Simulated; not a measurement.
# Ta5Si3: field gradients as cell or settings change, part 2 of 4

Aim: follow the field gradients at the nuclei of Ta5Si3 through further changes. The cell is an entry of the Crystallography Open Database (COD). Its positions were relaxed in an earlier run. Planned: z stretched by -3 %, ions relaxed; z stretched by -2 %, ions relaxed; z stretched by -1 %, ions relaxed; z stretched by +1 %, ions relaxed.

DFT, PBE, plane-wave PAW, default files, scalar-relativistic, frozen cores. The steps go on from the part before.

## (3) Z stretched by -2 %, ions relaxed

The input, input.yaml:

```yaml
crystal:
  lattice:
    - [-3.2585, 3.2585, 5.81777]
    - [3.2585, -3.2585, 5.81777]
    - [3.2585, 3.2585, -5.81777]
  atoms:
    - { symbol: Ta, position: [0.8149779899, 0.3149779899, 0.8292632198] }
    - { symbol: Ta, position: [0.3149779899, 0.4857147701, 0.5] }
    - { symbol: Ta, position: [0.4857147701, 0.9857147701, 0.1707367802] }
    - { symbol: Ta, position: [0.9857147701, 0.8149779899, 0.5] }
    - { symbol: Ta, position: [0.6850220101, 0.5142852299, 0.5] }
    - { symbol: Ta, position: [0.1850220101, 0.6850220101, 0.1707367802] }
    - { symbol: Ta, position: [0.0142852299, 0.1850220101, 0.5] }
    - { symbol: Ta, position: [0.5142852299, 0.0142852299, 0.8292632198] }
    - { symbol: Ta, position: [0.0, 0.0, 0.0] }
    - { symbol: Ta, position: [0.5, 0.5, 0.0] }
    - { symbol: Si, position: [0.25, 0.25, 0.0] }
    - { symbol: Si, position: [0.75, 0.75, 0.0] }
    - { symbol: Si, position: [0.869884259, 0.369884259, 0.2397685179] }
    - { symbol: Si, position: [0.369884259, 0.130115741, 0.5] }
    - { symbol: Si, position: [0.130115741, 0.630115741, 0.7602314821] }
    - { symbol: Si, position: [0.630115741, 0.869884259, 0.5] }
kpoints:
  mp_grid: { grid: [8, 8, 8] }
scf:
  occupations: { method: fermi_dirac, width: 0.05 }
hamiltonian:
  xc: pbe
  pseudopotentials: { kind: paw, frozen_core: stored }
output:
  forces: true
  stress: true
  populations: true
  efg: { quadrupole_moments_barn: { Ta: 3.17 } }
relax:
  f_tol: 0.02
  max_steps: 60
```

The run is started by

```sh
> dft run input.yaml --threads 4 --pin off --max-ram 8192MiB --backend cpu --events-out ev --progress --plain --runs-dir out
```

Output:

```text
Warning: output.stress: scf.convergence.dr2_threshold = 1e-7 eV (the SCF's general default) is looser than the 1.6e-9 eV advised for a printed stress (1e-10 eV for each atom of the cell: 16). What an SCF threshold leaves in a stress goes as its square root, and in the free energy as the threshold itself, and one threshold admits the most on a small cell: of the crystals measured, under no hybrid functional and no lock of the moments, on runs that ended without the residual-converged pass, on stresses that held no estimate of that error, the worst erred by over 100 MPa in a component at 1e-7 eV an atom and by under 5 at 1e-10. Every solve of this run answers to scf.convergence.dr2_threshold, and the tensor of one is reported: a single SCF on the reported geometry and on this run's grids (its basis.xc_grid and basis.ecutrho_ratio typed), with scf.convergence.dr2_threshold at 1.6e-9 eV or tighter, prints it and tightens no other solve. Else set scf.convergence.dr2_threshold to 1.6e-9 eV or tighter. The threshold is an SCF's pass mark: one that does not reach it within its budget of iterations ends unconverged, or closes short of it on a stop that the run arms, and scf.convergence.dr2_threshold's page says what that costs each kind of run
Warning: RAYON_NUM_THREADS=4 ignored (pool sized by the plan → 4); use --threads N
Ta: output.efg is read without spin–orbit coupling, which moves field gradients at and beside such atoms by some per cent and up to a factor of two; PAW files take it under magnetization.noncollinear and magnetization.spin_orbit
Engine: dft, x86_64-unknown-linux-gnu
Pseudopotentials: kind: paw
Pseudopotential: Ta, paw, valence charge 13, recommended cutoff 420 eV (normal), Ta.paw
Pseudopotential: Si, paw, valence charge 4, recommended cutoff 420 eV (normal), Si.paw
Functional definition: PBE
  parameter kappa = 0.804
  parameter beta = 0.06672455060314922
  exchange = pbe_x(kappa = kappa, mu = beta*pi^2/3)
  correlation = pbe_c(beta = beta)
Crystal: 16 atoms, lattice volume = 247.088 Å³
Basis set: ecut = 420 eV, 4843 PW (Γ), exchange–correlation on 100×100×100 points (8 copies of the dense FFT grid, shifted against one another)
Bands: 93, of which v1, the nominal top of the filled ones, is band 77 counted from 1 (76 counted from 0)
Symmetry: 16 space group operations
Space group: I4/mcm (ITA 140), of the structure as read, at distance tolerance 6.3e-5 Å
k-points: 59 of 512
Non-local potential: Ta, projectors of the file, l = 0: 3, l = 1: 2, l = 2: 2, l = 3: 1
Non-local potential: Si, projectors of the file, l = 0: 2, l = 1: 2, l = 2: 2
PAW form: soft (Blöchl's): semilocal exchange-correlation on the pseudo side does not see the compensation charge
PAW one-centre angular grid: Ta, 590 points (default); XC on 64 Gauss nodes
PAW one-centre angular grid: Si, 110 points (default); XC on 64 Gauss nodes
Initial density: superposition of atomic densities (neutral atoms: chi_scale 0, normalization atom), corrected by the library's trained network
Initial wavefunctions: pseudopotential atomic-orbital guess
Functional: x = pbe(κ = 0.804, μ = 0.2195149727645171), c = pbe(β = 0.06672455060314922)
SCF iter   1: F=—  HF=-103147.003342 eV  |F-HF|=—  |Δ(HF+E_count)|=         —  Δρ=3.69e-3  dr2=6.94e-2  ethr=1.77e-3  ⟨swp⟩=6.1  Hψ=22706  notcnv=0  defer=5
preconditioner: auto → Kerker (q_TF=auto, 2.522 Å⁻¹)  [metal: Δε(μ)=0.022 eV  Ē_g=5.826 eV  σ=0.050 eV  W_gap=0.11  n_scr=60 (ndim 8)  ℏωp=20.3 eV  f_vac=0.000  D(μ)=5.95/eV (n_scr^D=34)]
SCF iter   2: F=—  HF=-103146.993483 eV  |F-HF|=—  |Δ(HF+E_count)|=   9.86e-3  Δρ=2.05e-3  dr2=2.06e-2  ethr=4.51e-5  ⟨swp⟩=1.9  Hψ=6658  notcnv=0  defer=65
SCF iter   3: F=—  HF=-103146.989935 eV  |F-HF|=—  |Δ(HF+E_count)|=   3.55e-3  Δρ=4.42e-4  dr2=1.28e-3  ethr=1.34e-5  ⟨swp⟩=2.0  Hψ=7249  notcnv=0  defer=65
SCF iter   4: F=—  HF=-103146.989496 eV  |F-HF|=—  |Δ(HF+E_count)|=   4.40e-4  Δρ=1.16e-4  dr2=2.69e-5  ethr=8.29e-7  ⟨swp⟩=2.0  Hψ=7150  notcnv=0  defer=65
iter 5 did not close the SCF: its close was put off for the readings that it lacked (scf_convergence_deferred on its scf_iter line)
SCF iter   5: F=-103146.989490 eV  HF=-103146.989492 eV  |F-HF|=2.11e-6  |Δ(HF+E_count)|=   3.53e-6  Δρ=2.08e-5  dr2=2.67e-6  ethr=1.75e-8  ⟨swp⟩=2.0  Hψ=7606  notcnv=0  defer=65
SCF iter   6: F=-103146.989492 eV  HF=-103146.989492 eV  |F-HF|=5.30e-8  |Δ(HF+E_count)|=   4.11e-7  Δρ=5.77e-6  dr2=1.02e-7  ethr=1.73e-9  ⟨swp⟩=2.0  Hψ=16822  notcnv=0
SCF 1 converged in 6 iterations: F = -103146.989492 eV  dr2 = 1.02e-7
relax step   1: F+E_penalty+E_count = -103146.98949173 eV  Δ(F+E_penalty+E_count) = +0.000e0 eV  max|allowed force component| = 2.885e-2 eV/Å  Δτ_max = 0.0000 Å  (6 SCF iters, dr2 threshold 1.00e-5 eV, accepted)
Initial density: handed on by an earlier stage of this run
Initial wavefunctions: those handed on with the density
iter 1 solved again at ethr=1.50e-6 eV; its pass at ethr=3.10e-3 eV (dr2=2.30e-3 eV) is discarded
SCF iter   1: F=—  HF=-103146.989939 eV  |F-HF|=—  |Δ(HF+E_count)|=         —  Δρ=6.23e-4  dr2=2.24e-3  ethr=1.50e-6  ⟨swp⟩=2.0  Hψ=13870  notcnv=0  defer=177
preconditioner: auto → Kerker (q_TF=auto, 2.522 Å⁻¹)  [metal: Δε(μ)=0.013 eV  Ē_g=5.820 eV  σ=0.050 eV  W_gap=0.07  n_scr=60 (ndim 8)  ℏωp=20.3 eV  f_vac=0.000  D(μ)=6.07/eV (n_scr^D=34)]
SCF iter   2: F=—  HF=-103146.989583 eV  |F-HF|=—  |Δ(HF+E_count)|=   3.55e-4  Δρ=3.77e-4  dr2=9.15e-4  ethr=1.46e-6  ⟨swp⟩=1.0  Hψ=5301  notcnv=0  defer=177
SCF iter   3: F=—  HF=-103146.989364 eV  |F-HF|=—  |Δ(HF+E_count)|=   2.19e-4  Δρ=4.51e-5  dr2=4.81e-6  ethr=5.94e-7  ⟨swp⟩=2.0  Hψ=7437  notcnv=0  defer=177
SCF iter   4: F=—  HF=-103146.989149 eV  |F-HF|=—  |Δ(HF+E_count)|=   2.15e-4  Δρ=1.72e-5  dr2=7.91e-7  ethr=3.13e-9  ⟨swp⟩=2.1  Hψ=7926  notcnv=0  defer=177
SCF iter   5: F=-103146.989149 eV  HF=-103146.989149 eV  |F-HF|=3.55e-8  |Δ(HF+E_count)|=   1.48e-7  Δρ=3.16e-6  dr2=4.96e-8  ethr=6.49e-11  ⟨swp⟩=3.0  Hψ=21264  notcnv=0
SCF 2 converged in 5 iterations: F = -103146.989149 eV  dr2 = 4.96e-8
relax step   2: F+E_penalty+E_count = -103146.98914864 eV  Δ(F+E_penalty+E_count) = +3.431e-4 eV  max|allowed force component| = 3.897e-2 eV/Å  Δτ_max = 0.0053 Å  (5 SCF iters, rejected (line search))
SCF iter   1: F=—  HF=-103146.990320 eV  |F-HF|=—  |Δ(HF+E_count)|=         —  Δρ=3.60e-4  dr2=7.28e-4  ethr=5.01e-6  ⟨swp⟩=2.0  Hψ=8746  notcnv=0  defer=144
preconditioner: auto → Kerker (q_TF=auto, 2.522 Å⁻¹)  [metal: Δε(μ)=0.010 eV  Ē_g=5.820 eV  σ=0.050 eV  W_gap=0.05  n_scr=60 (ndim 8)  ℏωp=20.3 eV  f_vac=0.000  D(μ)=6.01/eV (n_scr^D=34)]
SCF iter   2: F=—  HF=-103146.990218 eV  |F-HF|=—  |Δ(HF+E_count)|=   1.02e-4  Δρ=2.15e-4  dr2=2.86e-4  ethr=4.73e-7  ⟨swp⟩=1.0  Hψ=6313  notcnv=0  defer=140
SCF iter   3: F=—  HF=-103146.990141 eV  |F-HF|=—  |Δ(HF+E_count)|=   7.76e-5  Δρ=2.42e-5  dr2=1.75e-6  ethr=1.86e-7  ⟨swp⟩=2.0  Hψ=7334  notcnv=0  defer=140
SCF iter   4: F=—  HF=-103146.989911 eV  |F-HF|=—  |Δ(HF+E_count)|=   2.30e-4  Δρ=9.77e-6  dr2=2.41e-7  ethr=6.49e-11  ⟨swp⟩=5.0  Hψ=21133  notcnv=0
SCF iter   5: F=-103146.989911 eV  HF=-103146.989911 eV  |F-HF|=7.47e-9  |Δ(HF+E_count)|=   5.00e-8  Δρ=1.54e-6  dr2=1.06e-8  ethr=6.49e-11  ⟨swp⟩=4.0  Hψ=17087  notcnv=0
SCF 3 converged in 5 iterations: F = -103146.989911 eV  dr2 = 1.06e-8
relax step   3: F+E_penalty+E_count = -103146.98991057 eV  Δ(F+E_penalty+E_count) = -4.188e-4 eV  max|allowed force component| = 3.294e-3 eV/Å  Δτ_max = 0.0022 Å  (5 SCF iters, accepted)
NSCF: frozen V_eff on 59 k-points
the band table was solved once a step of the walk had ended and its energy, with any forces and stress, was formed, with the checks that follow a solve (24243 applications of the Hamiltonian). They found nothing against the state; the energy, forces and stress were not computed again (output.eigenvalues in the input reference)
SCF converged after 5 iterations
Free energy (F): -103146.989911 eV
Harris-Foulkes:  -103146.989911 eV  (|F-HF|=7.47e-9)
Internal energy: -103146.941260 eV  (E = F + TS)
E sigma→0 (E₀):  -103146.965585 eV
Entropy (-TS):   -0.048651 eV (-3.041 meV/atom)
Fermi energy:    17.993871 eV
--- Per-component energies (eV) ---
  E_band       = -963.501673
  E_kinetic    = 3944.447846
  E_local      = -6246.791912  (includes V_loc(G=0)·N_el)
  E_nonlocal   = 302.662438
  E_hartree    = 2268.929813
  E_xc         = -2537.334733
  E_vxc        = -2349.712912  (∫ρ·V_xc dr)
  E_paw        = -87047.818802  (= ΣΔE_a)
  E_vpaw       = -1151.967789  (= ΣTr[D̂ρ^β])
  E_aug_tail   = 0.001463  (compensation charges beyond the density's cutoff)
  E_ewald      = -13831.037373
  E_smearing   = -0.048651  (= −TS)
  E_closure    = 0.000000  (closes the sum)
  Σ components = -103146.989911   (vs F -103146.989911, Δ=0.00e0)
--- Forces (eV/Å), atoms counted from 1 ---
  atom   1  Ta    -0.00016866    -0.00016866     0.00032879
  atom   2  Ta     0.00016866    -0.00016866     0.00032879
  atom   3  Ta     0.00016866     0.00016866     0.00032879
  atom   4  Ta    -0.00016866     0.00016866     0.00032879
  atom   5  Ta    -0.00016866     0.00016866    -0.00032879
  atom   6  Ta     0.00016866     0.00016866    -0.00032879
  atom   7  Ta     0.00016866    -0.00016866    -0.00032879
  atom   8  Ta    -0.00016866    -0.00016866    -0.00032879
  atom   9  Ta     0.00000000    -0.00000000     0.00000000
  atom  10  Ta     0.00000000     0.00000000     0.00000000
  atom  11  Si    -0.00000000     0.00000000     0.00000000
  atom  12  Si    -0.00000000    -0.00000000     0.00000000
  atom  13  Si     0.00329432     0.00329432     0.00000000
  atom  14  Si    -0.00329432     0.00329432     0.00000000
  atom  15  Si    -0.00329432    -0.00329432     0.00000000
  atom  16  Si     0.00329432    -0.00329432     0.00000000
  max |Σ_I F_I| component: 2.26e-17 eV/Å
--- Stress (GPa, compression-positive) ---
        7.074456       0.000000       0.000000
        0.000000       7.074456       0.000000
        0.000000       0.000000      11.604788
  P = ⅓ Tr σ = 8.5846 GPa (85.846 kbar)
--- PAW observables at the nuclei: V_zz in 10²¹ V/m², potentials from the cell's mean, atoms counted from 1 ---
  atom   1  Ta V_zz =    -9.692168   η = 0.6898   by run symmetry: allowed   C_q = -742.9072 MHz
            electrostatic potential = -14498.991469 V   contact ρ = none
  atom   2  Ta V_zz =    -9.692168   η = 0.6898   by run symmetry: allowed   C_q = -742.9072 MHz
            electrostatic potential = -14498.991469 V   contact ρ = none
  atom   3  Ta V_zz =    -9.692168   η = 0.6898   by run symmetry: allowed   C_q = -742.9072 MHz
            electrostatic potential = -14498.991469 V   contact ρ = none
  atom   4  Ta V_zz =    -9.692168   η = 0.6898   by run symmetry: allowed   C_q = -742.9072 MHz
            electrostatic potential = -14498.991469 V   contact ρ = none
  atom   5  Ta V_zz =    -9.692168   η = 0.6898   by run symmetry: allowed   C_q = -742.9072 MHz
            electrostatic potential = -14498.991469 V   contact ρ = none
  atom   6  Ta V_zz =    -9.692168   η = 0.6898   by run symmetry: allowed   C_q = -742.9072 MHz
            electrostatic potential = -14498.991469 V   contact ρ = none
  atom   7  Ta V_zz =    -9.692168   η = 0.6898   by run symmetry: allowed   C_q = -742.9072 MHz
            electrostatic potential = -14498.991469 V   contact ρ = none
  atom   8  Ta V_zz =    -9.692168   η = 0.6898   by run symmetry: allowed   C_q = -742.9072 MHz
            electrostatic potential = -14498.991469 V   contact ρ = none
  atom   9  Ta V_zz =    +9.328913   η = 0.0000   by run symmetry: allowed   C_q = +715.0636 MHz
            electrostatic potential = -14499.460885 V   contact ρ = none
  atom  10  Ta V_zz =    +9.328913   η = 0.0000   by run symmetry: allowed   C_q = +715.0636 MHz
            electrostatic potential = -14499.460885 V   contact ρ = none
  atom  11  Si V_zz =    +1.565776   η = 0.0000   by run symmetry: allowed
            electrostatic potential = -1373.728808 V   contact ρ = none
  atom  12  Si V_zz =    +1.565776   η = 0.0000   by run symmetry: allowed
            electrostatic potential = -1373.728808 V   contact ρ = none
  atom  13  Si V_zz =    +2.196525   η = 0.5640   by run symmetry: allowed
            electrostatic potential = -1374.333034 V   contact ρ = none
  atom  14  Si V_zz =    +2.196525   η = 0.5640   by run symmetry: allowed
            electrostatic potential = -1374.333034 V   contact ρ = none
  atom  15  Si V_zz =    +2.196525   η = 0.5640   by run symmetry: allowed
            electrostatic potential = -1374.333034 V   contact ρ = none
  atom  16  Si V_zz =    +2.196525   η = 0.5640   by run symmetry: allowed
            electrostatic potential = -1374.333034 V   contact ρ = none
--- Band table (eV; the first three rows and the last of 59) ---
  k-point 0: bands = ["-49.9376", "-49.9126", "-49.9097", "-49.9097", "-49.8927", "-49.8876", "-49.8798", "-49.8798", "-49.6495", "-49.6467", "-16.8243", "-16.7951", "-16.7623", "-16.7443", "-16.7443", "-16.6806", "-16.6675", "-16.6675", "-16.5667", "-16.5443", "-16.5443", "-16.4935", "-16.4899", "-16.4612", "-16.4612", "-16.4498", "-16.4188", "-16.3997", "-16.3072", "-16.3072", "-16.3038", "-16.2756", "-16.2164", "-16.2164", "-16.1743", "-16.1743", "-16.0968", "-16.0968", "-16.0927", "-16.0714", "5.8164", "7.5805", "8.9712", "9.5225", "9.9840", "9.9840", "11.4767", "11.8576", "11.8600", "12.1476", "12.1476", "12.6631", "13.4963", "13.4963", "14.0775", "14.2265", "14.2959", "14.2959", "14.6207", "14.6207", "14.6838", "14.7141", "14.8977", "15.0546", "15.4210", "15.4210", "15.6919", "15.8923", "16.3429", "16.3429", "16.4248", "16.6477", "16.7975", "16.8195", "17.0056", "17.2951", "17.2951", "18.4095", "18.4095", "18.7432", "19.2003", "19.2003", "19.3674", "19.4109", "19.4910", "19.4910", "19.5706", "19.7713", "19.7713", "19.8481", "20.0139", "20.4280", "21.0776"]
  k-point 1: bands = ["-49.9361", "-49.9126", "-49.9126", "-49.9097", "-49.8908", "-49.8866", "-49.8811", "-49.8801", "-49.6493", "-49.6469", "-16.8175", "-16.8055", "-16.7508", "-16.7350", "-16.7173", "-16.7031", "-16.6660", "-16.6580", "-16.6078", "-16.5719", "-16.5164", "-16.5047", "-16.4949", "-16.4650", "-16.4363", "-16.4261", "-16.4238", "-16.4109", "-16.3384", "-16.3131", "-16.2735", "-16.2555", "-16.2306", "-16.2161", "-16.1716", "-16.1696", "-16.1027", "-16.1005", "-16.0912", "-16.0751", "5.9475", "7.5651", "8.9665", "9.4186", "9.7254", "9.9110", "11.5775", "11.8042", "11.9494", "12.0652", "12.3796", "12.5110", "13.3797", "13.6926", "14.1236", "14.2010", "14.3383", "14.3426", "14.5102", "14.6421", "14.7560", "14.8001", "15.1079", "15.2221", "15.2700", "15.5108", "15.7340", "15.8963", "16.1258", "16.1307", "16.3105", "16.4661", "16.5484", "16.6024", "16.9622", "17.8252", "17.8710", "18.2287", "18.2624", "18.6611", "19.0407", "19.0932", "19.3339", "19.4314", "19.5741", "19.6983", "19.8058", "19.8504", "19.9951", "20.0234", "20.1613", "20.7936", "20.9132"]
  k-point 2: bands = ["-49.9322", "-49.9178", "-49.9126", "-49.9097", "-49.8894", "-49.8846", "-49.8828", "-49.8807", "-49.6486", "-49.6473", "-16.8189", "-16.7881", "-16.7346", "-16.7206", "-16.7111", "-16.6931", "-16.6602", "-16.6435", "-16.6259", "-16.6090", "-16.5689", "-16.5122", "-16.4810", "-16.4668", "-16.4426", "-16.4341", "-16.4136", "-16.3862", "-16.3393", "-16.3271", "-16.2676", "-16.2561", "-16.2137", "-16.2135", "-16.1657", "-16.1617", "-16.1179", "-16.1061", "-16.0874", "-16.0843", "6.3221", "7.5243", "8.9170", "9.2118", "9.2833", "9.6280", "11.5177", "11.7360", "11.9143", "12.1282", "12.5669", "12.9332", "13.5628", "13.7676", "13.9206", "14.0399", "14.3659", "14.4672", "14.6502", "14.7169", "14.7513", "14.9349", "15.0806", "15.1880", "15.5191", "15.5435", "15.7349", "15.9010", "15.9578", "15.9655", "16.2334", "16.2468", "16.2868", "16.5215", "16.9877", "17.6447", "18.0447", "18.2225", "18.4966", "18.7474", "18.8573", "19.2244", "19.3992", "19.6627", "19.6983", "19.9375", "19.9411", "20.1199", "20.1602", "20.4733", "20.5168", "20.5835", "20.8199"]
  k-point 58: bands = ["-49.9328", "-49.9115", "-49.9115", "-49.9108", "-49.8945", "-49.8930", "-49.8780", "-49.8780", "-49.6495", "-49.6461", "-16.7880", "-16.7762", "-16.7762", "-16.7452", "-16.7015", "-16.6510", "-16.6426", "-16.6426", "-16.6390", "-16.6024", "-16.5980", "-16.5980", "-16.4428", "-16.4338", "-16.4283", "-16.4283", "-16.4259", "-16.3521", "-16.3409", "-16.3188", "-16.3188", "-16.2926", "-16.1732", "-16.1732", "-16.1604", "-16.1604", "-16.1603", "-16.1116", "-16.1116", "-16.0580", "6.4835", "7.6949", "8.0456", "9.2598", "9.8048", "9.8048", "11.7376", "11.9875", "11.9930", "12.4367", "12.4367", "12.7312", "13.0218", "13.0218", "13.2103", "13.7576", "13.9602", "14.4259", "14.4259", "14.8623", "14.9898", "14.9898", "15.2633", "15.6564", "15.6564", "15.8290", "16.0290", "16.2048", "16.2771", "16.3705", "16.8953", "16.8953", "17.1525", "17.1525", "17.2167", "17.6512", "17.6562", "17.6562", "17.7573", "18.0713", "18.1124", "18.1124", "18.6059", "18.9342", "19.0902", "19.1023", "19.1274", "19.1274", "19.8700", "20.0564", "20.6801", "21.1400", "21.4519"]
--- Relaxed structure (3 steps of the walk, 2 accepted, 0 SCFs on fresh bases) ---
  F+E_penalty+E_count = -103146.98991057 eV   max|allowed force component| = 3.294e-3 eV/Å
  atoms:
    - { symbol: Ta, position: [0.8146846199652438, 0.31468461996524366, 0.8288221438246673] }
    - { symbol: Ta, position: [0.3146846199652436, 0.4858624761405765, 0.5000000000000001] }
    - { symbol: Ta, position: [0.4858624761405764, 0.9858624761405763, 0.17117785617533274] }
    - { symbol: Ta, position: [0.9858624761405763, 0.8146846199652438, 0.5] }
    - { symbol: Ta, position: [0.6853153800347563, 0.5141375238594237, 0.5] }
    - { symbol: Ta, position: [0.18531538003475642, 0.6853153800347564, 0.1711778561753328] }
    - { symbol: Ta, position: [0.014137523859423629, 0.18531538003475637, 0.5] }
    - { symbol: Ta, position: [0.5141375238594237, 0.014137523859423629, 0.8288221438246673] }
    - { symbol: Ta, position: [3.974176870003133e-21, -1.849537594487132e-22, 8.448234091074037e-21] }
    - { symbol: Ta, position: [0.5, 0.5, 8.44823409107403e-21] }
    - { symbol: Si, position: [0.25, 0.25, 8.448234091074053e-21] }
    - { symbol: Si, position: [0.7500000000000001, 0.7500000000000001, 8.44823409107405e-21] }
    - { symbol: Si, position: [0.8698781490729004, 0.3698781490729004, 0.239756298145801] }
    - { symbol: Si, position: [0.3698781490729005, 0.13012185092709952, 0.5] }
    - { symbol: Si, position: [0.13012185092709952, 0.6301218509270997, 0.7602437018541992] }
    - { symbol: Si, position: [0.6301218509270997, 0.8698781490729005, 0.5] }
--- Löwdin populations: 16 sites ---
  site symbol       q [e]
     0     Ta     12.7603
     1     Ta     12.7603
     2     Ta     12.7603
     3     Ta     12.7603
     4     Ta     12.7603
     5     Ta     12.7603
     6     Ta     12.7603
     7     Ta     12.7603
     8     Ta     12.7722
     9     Ta     12.7722
    10     Si      4.2536
    11     Si      4.2536
    12     Si      4.1523
    13     Si      4.1523
    14     Si      4.1523
    15     Si      4.1523
  spilling = 0.008158 (of n_electrons = 154.000000)
```

It took 66 s on 4 threads of Intel Xeon Platinum 8259CL at 2.50GHz (Skylake/Cascade Lake), shared host; peak memory 1.7 GiB.

Step by step:

| step | energy change (eV) | largest force component (eV/Å) |
| --- | --- | --- |
| 1 | 0.0000 | 0.029 |
| 2 (rejected) | 0.0003 | 0.039 |
| 3 | -0.0004 | 0.003 |

Atom 2 and its like (Ta) moved farthest, 0.002 Å; the mean move was 0.001 Å.

State: no gap over 0.1 eV on the mesh, largest force 0.005 eV/Å, pressure 8.6 GPa.

Against step 2 (V_zz in 10²¹ V/m²):

| site | atoms | V_zz, step 2 | V_zz, step 3 | η, step 2 | η, step 3 |
| --- | --- | --- | --- | --- | --- |
| Ta1 | 1, 2, 3, … | -10.43 | -9.69 | 0.69 | 0.69 |
| Ta9 | 9, 10 | 7.91 | 9.33 | 0.00 | 0.00 |
| Si11 | 11, 12 | 1.38 | 1.57 | 0.00 | 0.00 |
| Si13 | 13, 14, 15, … | 2.23 | 2.20 | 0.49 | 0.56 |

The sizes of the gradients above 0.15 moved by 10 % in the median, 18 % at the site that moves most (small gradients counted from 0.15; Ta9, 7.91 to 9.33). With rigid cores the core electrons don't respond to the crystal's field.

(Part 2 of 4 ends here.)
